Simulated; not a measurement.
## TaRu: course of a relaxation

These are results of DFT r2SCAN, scalar-relativistic, plane waves, PAW, not measurements. Run with 500 eV cutoff, 14×14×12 k-mesh, Gaussian smearing of 0.10 eV, no spin polarisation.

What was changed: relaxed at -2 GPa.

Spin–orbit coupling is left out, which can shift energies with elements as heavy as these.

Command:

```bash
dft run input.yaml --threads 1 --pin off --max-ram 2560MiB --backend cpu --events-out ev --progress --plain --runs-dir out
```

Input:

```yaml
crystal:
  lattice:
    - [3.0629637054, 0.0, 0.0]
    - [0.0, 3.0629637054, 0.0]
    - [0.0, 0.0, 3.4154227801]
  atoms:
    - { symbol: Ta, position: [0.5, 0.5, 0.5] }
    - { symbol: Ru, position: [0.0, 0.0, 0.0] }
basis:
  ecutwfc: 500
kpoints:
  mp_grid: { grid: [14, 14, 12] }
hamiltonian:
  xc: r2scan
scf:
  occupations: { method: gaussian, width: 0.1 }
output:
  forces: true
  stress: true
  eigenvalues: true
relax:
  adjacent_minimum: "off"
  f_tol: 0.008
  max_steps: 50
  cell: { stress_tol: 0.08, p_target: -2.0 }
```

F is the free energy. Steps run on the plane waves of an earlier cell, but the last one, and at times one on the way, on a freshly chosen basis, so a repeated geometry can differ a little in energy. The relaxation lowers the enthalpy F + PV at the target pressure, so F itself can rise.

At step 2 F + PV rises: a step can overshoot before the optimiser corrects it.

Steps:

```
step F − F(1) (eV) largest force component (eV/Å) V (Å³/atom) P (GPa)
   1         0.0000                           0.000       16.021    -4.98
   2         0.0009                           0.000       15.402     5.72
   3        -0.0081                           0.000       15.843    -2.13
   4        -0.0083                           0.000       15.835    -1.99
   5        -0.0083                           0.000       15.835    -2.00
   6        -0.0081                           0.000       15.835    -2.00
```

Relaxed structure:

```yaml
crystal:
  lattice:
    - [3.05091, 0.00000, 0.00000]
    - [0.00000, 3.05091, 0.00000]
    - [0.00000, 0.00000, 3.40248]
  atoms:
    - { symbol: Ta, position: [0.50000, 0.50000, 0.50000] }
    - { symbol: Ru, position: [0.00000, 0.00000, 0.00000] }
```

The structure is tetragonal, space group P4/mmm (No. 123). Conventional cell: a = 3.051 Å, b = 3.051 Å, c = 3.402 Å, α = 90.00°, β = 90.00°, γ = 90.00°. Around Ta (site symmetry 4/mmm) lie 8 Ru at 2.75 Å and 4 Ta at 3.05 Å. Around Ru (site symmetry 4/mmm) lie 8 Ta at 2.75 Å and 4 Ru at 3.05 Å.

The run converged. The run took 3.7 min on 1 thread of Intel(R) Xeon(R) Processor @ 2.50GHz (Skylake/Cascade Lake), with other jobs on the host, peak memory 0.55 GiB.